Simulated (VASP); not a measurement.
# GaS: binding between layers

GaS, P6_3/mmc (no. 194), 8 atoms in the cell. PBE+rVV10L; PAW potentials Ga_d, S (PBE set).

## Input

INCAR:
```
PREC = Accurate
ENCUT = 520
EDIFF = 1E-6
ISMEAR = 0
SIGMA = 0.02
LREAL = False
LASPH = True
GGA_COMPAT = False
ALGO = Normal
NELM = 150
ISIF = 2
LWAVE = False
LCHARG = False
GGA = PE
LUSE_VDW = True
IVDW_NL = 2
BPARAM = 10
CPARAM = 0.0093
KPAR = 4
```

KPOINTS.step1:
```
k-points
0
Gamma
  6 6 3
```

KPOINTS.step4:
```
k-points
0
Gamma
  6 6 2
```

KPOINTS.step11:
```
k-points
0
Gamma
  6 6 1
```

POSCAR.step1:
```
GaS
1.0
    3.5850000000      0.0000000000      0.0000000000
   -1.7925000000      3.1047010726      0.0000000000
    0.0000000000      0.0000000000     14.6000000000
Ga S
4 4
Direct
    0.6666666670      0.3333333330      0.8503424660
    0.3333333330      0.6666666670      0.3503424660
    0.6666666670      0.3333333330      0.6804794520
    0.3333333330      0.6666666670      0.1804794520
    0.6666666670      0.3333333330      0.4246575340
    0.3333333330      0.6666666670      0.9246575340
    0.6666666670      0.3333333330      0.1061643840
    0.3333333330      0.6666666670      0.6061643840
```

POSCAR.step2:
```
GaS
1.0
    3.5850000000      0.0000000000      0.0000000000
   -1.7925000000      3.1047010726      0.0000000000
    0.0000000000      0.0000000000     14.9000000000
Ga S
4 4
Direct
    0.6666666670      0.3333333330      0.8432885910
    0.3333333330      0.6666666670      0.3432885910
    0.6666666670      0.3333333330      0.6768456380
    0.3333333330      0.6666666670      0.1768456380
    0.6666666670      0.3333333330      0.4161073830
    0.3333333330      0.6666666670      0.9161073830
    0.6666666670      0.3333333330      0.1040268460
    0.3333333330      0.6666666670      0.6040268460
```

POSCAR.step3:
```
GaS
1.0
    3.5850000000      0.0000000000      0.0000000000
   -1.7925000000      3.1047010726      0.0000000000
    0.0000000000      0.0000000000     15.2000000000
Ga S
4 4
Direct
    0.6666666670      0.3333333330      0.8365131580
    0.3333333330      0.6666666670      0.3365131580
    0.6666666670      0.3333333330      0.6733552630
    0.3333333330      0.6666666670      0.1733552630
    0.6666666670      0.3333333330      0.4078947370
    0.3333333330      0.6666666670      0.9078947370
    0.6666666670      0.3333333330      0.1019736840
    0.3333333330      0.6666666670      0.6019736840
```

POSCAR.step4:
```
GaS
1.0
    3.5850000000      0.0000000000      0.0000000000
   -1.7925000000      3.1047010726      0.0000000000
    0.0000000000      0.0000000000     15.5000000000
Ga S
4 4
Direct
    0.6666666670      0.3333333330      0.8300000000
    0.3333333330      0.6666666670      0.3300000000
    0.6666666670      0.3333333330      0.6700000000
    0.3333333330      0.6666666670      0.1700000000
    0.6666666670      0.3333333330      0.4000000000
    0.3333333330      0.6666666670      0.9000000000
    0.6666666670      0.3333333330      0.1000000000
    0.3333333330      0.6666666670      0.6000000000
```

POSCAR.step5:
```
GaS
1.0
    3.5850000000      0.0000000000      0.0000000000
   -1.7925000000      3.1047010726      0.0000000000
    0.0000000000      0.0000000000     15.8000000000
Ga S
4 4
Direct
    0.6666666670      0.3333333330      0.8237341770
    0.3333333330      0.6666666670      0.3237341770
    0.6666666670      0.3333333330      0.6667721520
    0.3333333330      0.6666666670      0.1667721520
    0.6666666670      0.3333333330      0.3924050630
    0.3333333330      0.6666666670      0.8924050630
    0.6666666670      0.3333333330      0.0981012660
    0.3333333330      0.6666666670      0.5981012660
```

POSCAR.step6:
```
GaS
1.0
    3.5850000000      0.0000000000      0.0000000000
   -1.7925000000      3.1047010726      0.0000000000
    0.0000000000      0.0000000000     16.1000000000
Ga S
4 4
Direct
    0.6666666670      0.3333333330      0.8177018630
    0.3333333330      0.6666666670      0.3177018630
    0.6666666670      0.3333333330      0.6636645960
    0.3333333330      0.6666666670      0.1636645960
    0.6666666670      0.3333333330      0.3850931680
    0.3333333330      0.6666666670      0.8850931680
    0.6666666670      0.3333333330      0.0962732920
    0.3333333330      0.6666666670      0.5962732920
```

POSCAR.step7:
```
GaS
1.0
    3.5850000000      0.0000000000      0.0000000000
   -1.7925000000      3.1047010726      0.0000000000
    0.0000000000      0.0000000000     16.5000000000
Ga S
4 4
Direct
    0.6666666670      0.3333333330      0.8100000000
    0.3333333330      0.6666666670      0.3100000000
    0.6666666670      0.3333333330      0.6596969700
    0.3333333330      0.6666666670      0.1596969700
    0.6666666670      0.3333333330      0.3757575760
    0.3333333330      0.6666666670      0.8757575760
    0.6666666670      0.3333333330      0.0939393940
    0.3333333330      0.6666666670      0.5939393940
```

POSCAR.step8:
```
GaS
1.0
    3.5850000000      0.0000000000      0.0000000000
   -1.7925000000      3.1047010726      0.0000000000
    0.0000000000      0.0000000000     17.1000000000
Ga S
4 4
Direct
    0.6666666670      0.3333333330      0.7991228070
    0.3333333330      0.6666666670      0.2991228070
    0.6666666670      0.3333333330      0.6540935670
    0.3333333330      0.6666666670      0.1540935670
    0.6666666670      0.3333333330      0.3625730990
    0.3333333330      0.6666666670      0.8625730990
    0.6666666670      0.3333333330      0.0906432750
    0.3333333330      0.6666666670      0.5906432750
```

POSCAR.step9:
```
GaS
1.0
    3.5850000000      0.0000000000      0.0000000000
   -1.7925000000      3.1047010726      0.0000000000
    0.0000000000      0.0000000000     17.9000000000
Ga S
4 4
Direct
    0.6666666670      0.3333333330      0.7857541900
    0.3333333330      0.6666666670      0.2857541900
    0.6666666670      0.3333333330      0.6472067040
    0.3333333330      0.6666666670      0.1472067040
    0.6666666670      0.3333333330      0.3463687150
    0.3333333330      0.6666666670      0.8463687150
    0.6666666670      0.3333333330      0.0865921790
    0.3333333330      0.6666666670      0.5865921790
```

POSCAR.step10:
```
GaS
1.0
    3.5850000000      0.0000000000      0.0000000000
   -1.7925000000      3.1047010726      0.0000000000
    0.0000000000      0.0000000000     21.5000000000
Ga S
4 4
Direct
    0.6666666670      0.3333333330      0.7379069770
    0.3333333330      0.6666666670      0.2379069770
    0.6666666670      0.3333333330      0.6225581400
    0.3333333330      0.6666666670      0.1225581400
    0.6666666670      0.3333333330      0.2883720930
    0.3333333330      0.6666666670      0.7883720930
    0.6666666670      0.3333333330      0.0720930230
    0.3333333330      0.6666666670      0.5720930230
```

POSCAR.step11:
```
GaS
1.0
    3.5850000000      0.0000000000      0.0000000000
   -1.7925000000      3.1047010726      0.0000000000
    0.0000000000      0.0000000000     31.5000000000
Ga S
4 4
Direct
    0.6666666670      0.3333333330      0.6623809520
    0.3333333330      0.6666666670      0.1623809520
    0.6666666670      0.3333333330      0.5836507940
    0.3333333330      0.6666666670      0.0836507940
    0.6666666670      0.3333333330      0.1968253970
    0.3333333330      0.6666666670      0.6968253970
    0.6666666670      0.3333333330      0.0492063490
    0.3333333330      0.6666666670      0.5492063490
```

Commands (each step's output is kept before the next begins):
```
cat potpaw_PBE.64/Ga_d/POTCAR potpaw_PBE.64/S/POTCAR > POTCAR
cp KPOINTS.step1 KPOINTS
cp POSCAR.step1 POSCAR
mpirun -np 4 vasp_std > vasp.out
rm WAVECAR CHG
cp POSCAR.step2 POSCAR
mpirun -np 4 vasp_std > vasp.out
rm WAVECAR CHG
cp POSCAR.step3 POSCAR
mpirun -np 4 vasp_std > vasp.out
rm WAVECAR CHG
cp KPOINTS.step4 KPOINTS
cp POSCAR.step4 POSCAR
mpirun -np 4 vasp_std > vasp.out
rm WAVECAR CHG
cp POSCAR.step5 POSCAR
mpirun -np 4 vasp_std > vasp.out
rm WAVECAR CHG
cp POSCAR.step6 POSCAR
mpirun -np 4 vasp_std > vasp.out
rm WAVECAR CHG
cp POSCAR.step7 POSCAR
mpirun -np 4 vasp_std > vasp.out
rm WAVECAR CHG
cp POSCAR.step8 POSCAR
mpirun -np 4 vasp_std > vasp.out
rm WAVECAR CHG
cp POSCAR.step9 POSCAR
mpirun -np 4 vasp_std > vasp.out
rm WAVECAR CHG
cp POSCAR.step10 POSCAR
mpirun -np 4 vasp_std > vasp.out
rm WAVECAR CHG
cp KPOINTS.step11 KPOINTS
cp POSCAR.step11 POSCAR
mpirun -np 4 vasp_std > vasp.out
```

## Result

- Binding energy, rigid layers (meV/Å²): 12
- Best gap between layers (Å): 3.3

Rigid layers pulled apart:

| Gap (Å) | Energy (meV/Å² a gap) |
|---|---|
| 2.65 | -3.06 |
| 2.80 | -7.75 |
| 2.95 | -10.46 |
| 3.10 | -11.85 |
| 3.25 | -12.37 |
| 3.40 | -12.34 |
| 3.60 | -11.77 |
| 3.90 | -10.41 |
| 4.30 | -8.40 |
| 6.10 | -2.79 |
| 11.10 | 0.00 |

VASP 6.6.1 took 1677 s on 4 cores (Intel Xeon 6975P-C (Granite Rapids)), a shared host.
